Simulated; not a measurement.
**Density of states of YPt3**

```cif
data_structure
_symmetry_space_group_name_H-M 'Pm-3m'
_symmetry_Int_Tables_number 221
_cell_length_a 4.0761
_cell_length_b 4.0761
_cell_length_c 4.0761
_cell_angle_alpha 90.000
_cell_angle_beta 90.000
_cell_angle_gamma 90.000
_cell_volume 67.72
loop_
_atom_site_label
_atom_site_type_symbol
_atom_site_symmetry_multiplicity
_atom_site_Wyckoff_symbol
_atom_site_fract_x
_atom_site_fract_y
_atom_site_fract_z
_atom_site_occupancy
Y1 Y 1 a 0.00000 0.00000 0.00000 1
Pt1 Pt 3 c 0.00000 0.50000 0.50000 1
```

The runs use the primitive cell with vectors (4.076, 0.000, 0.000), (0.000, 4.076, 0.000), (0.000, 0.000, 4.076) Å, to which the k mesh refers.

The geometry is COD entry 1538851, unchecked; take it as a test cell.

Spin polarisation is left out, and whether a magnetic state lies lower isn't shown here.

Spin–orbit coupling is left out, though it moves levels of the heavy atoms by tenths of an eV or more.

The calculation used DFT, PBE, all-electron LAPW, scalar-relativistic.

Settings: a Γ-centred 8×8×8 k mesh, Fermi–Dirac smearing of 0.08 eV, basis error target 0.5 meV/atom, no spin polarisation.

States per eV and cell, averaged over 0.6 eV, from -8.2 to 6.0 eV, with energies (bin centres) from the Fermi level; empty bins are left out. The partial columns, the largest 5 alone, are projections on Löwdin-orthogonalised atomic shells (those that the program's projection atoms carry: the occupied ones and, for some elements, an empty d or f shell; other empty shells have no column), summed over atoms of an element. Weights on diffuse s and p shells depend on that basis and aren't pure angular character.

```tsv
E (eV)	total	Pt 5d	Y 4d	Pt 6s	Y 5s	Y 4p
-8.0	0.13	0.00	0.00	0.08	0.03	0.00
-7.4	0.31	0.02	0.00	0.20	0.07	0.00
-6.8	0.51	0.05	0.02	0.33	0.08	0.01
-6.2	1.33	0.38	0.11	0.70	0.09	0.02
-5.6	2.10	1.12	0.30	0.60	0.03	0.02
-5.0	6.10	4.36	0.69	0.77	0.20	0.03
-4.4	6.31	5.48	0.38	0.21	0.16	0.03
-3.8	5.59	5.04	0.30	0.11	0.04	0.03
-3.2	5.87	5.15	0.31	0.26	0.03	0.05
-2.6	8.08	7.12	0.45	0.33	0.03	0.04
-2.0	7.77	6.96	0.42	0.24	0.02	0.01
-1.4	4.76	4.28	0.21	0.13	0.02	0.01
-0.8	3.49	2.64	0.36	0.15	0.22	0.00
-0.2	3.41	2.59	0.33	0.15	0.23	0.00
0.4	0.69	0.40	0.09	0.06	0.08	0.00
1.0	0.13	0.03	0.03	0.02	0.02	0.00
1.6	1.08	0.40	0.12	0.38	0.01	0.00
2.2	3.54	1.09	1.18	0.83	0.03	0.01
2.8	3.95	0.99	2.21	0.32	0.02	0.00
3.4	2.67	0.50	1.90	0.06	0.01	0.00
4.0	1.09	0.18	0.79	0.04	0.01	0.00
4.6	1.56	0.14	1.10	0.07	0.09	0.00
5.2	1.70	0.13	1.09	0.10	0.11	0.00
5.8	1.45	0.14	0.84	0.11	0.05	0.00
```

Task: Which of the resolved shells contributes most within 0.3 eV of the Fermi level?

Result: Pt 5d, with 75 % of all states there; Y 4d follows with 10 %.

Task: Where is the centre of the filled Pt 5d states between -14 eV and the top of the filled states?

Result: -2.91 eV from the Fermi level.

Run time: the run behind this (4 atoms in its input) needed 2.5 min of wall time on one thread (processor not recorded). The program was a development build.
